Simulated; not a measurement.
**InRh: the effect of functional**

InRh:

```xyz
2
Lattice="3.1528 0.0000 0.0000 0.0000 3.1528 0.0000 0.0000 0.0000 3.1528" Properties=species:S:1:pos:R:3 pbc="T T T"
In    1.5764    1.5764    1.5764
Rh    0.0000    0.0000    0.0000
```

The cell isn't the ideal one: volume scaled by 0.96.

Alike in all runs:

- Program: an electronic-structure code
- Task: single point
- Potentials or basis: all-electron LAPW, scalar-relativistic
- Cutoff: 271 eV (chosen from the basis error)
- Basis error allowed: 0.001 eV/atom
- k mesh: 8 × 8 × 8
- Occupations: fermi-dirac, width 0.05 eV
- Spin: no spin polarisation

| functional | pressure (GPa) |
| --- | --- |
| LDA | 1.4 |
| PBEsol | 6.5 |
| r2SCAN | ? |

What does the run with functional r2SCAN give?

Pressure 9.4 GPa.

Timing: 3 timed runs behind this (inputs of 2 atoms) took 11 to 18 s of wall time each, on one thread of Intel Xeon at 2.7 GHz. The hosts were shared, so the times are rough. The program was a development build.
